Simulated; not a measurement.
The calculation used DFT PBE, scalar-relativistic, plane waves, PAW. All cells share a 420 eV cutoff and Γ-centred k meshes spaced at most about 0.3 Å⁻¹ (about 0.25 or finer for metals, 2π included). Spin is collinear.

Temperature and zero-point effects are left out.

Problem. Which of these relaxed structures of MnPt is the lowest in energy?
A.
(parallel moments up to 3.9 μB)
```
CELL_PARAMETERS angstrom
3.20718 0.00000 0.00000
0.00000 3.20718 0.00000
0.00000 0.00000 2.95691
ATOMIC_POSITIONS crystal
Mn 0.50000 0.50000 0.00000
Pt 0.00000 0.00000 0.50000
```

B.
(parallel moments up to 3.9 μB)
```
CELL_PARAMETERS angstrom
2.93673 0.00000 0.00000
0.00000 2.93673 0.00000
0.00000 0.00000 3.50884
ATOMIC_POSITIONS crystal
Mn 0.00000 0.00000 0.00000
Pt 0.50000 0.50000 0.50000
```

Solution. B. The other, A, lies 19 meV/atom higher. Forms: B tetragonally distorted caesium chloride type, P4/mmm; A tetragonally distorted caesium chloride type, P4/mmm. Counting all near atoms (those within 1.25 times the shortest distance at each site): B has Mn 12, Pt 12; A has Mn 14, Pt 14. Origin: A, invented; B, reached from a cell as deposited in COD, among other starts. Shaken at random and relaxed again, B came back.

The k mesh leaves some 4 meV/atom of noise in the energy of each metallic cell. Spin–orbit coupling, which can matter for Pt, is left out. Another magnetic order may lie lower. Cells without such a test can be saddle points. Some structure types and database cells were kept out of the candidates from the start, so a known form may be missing.
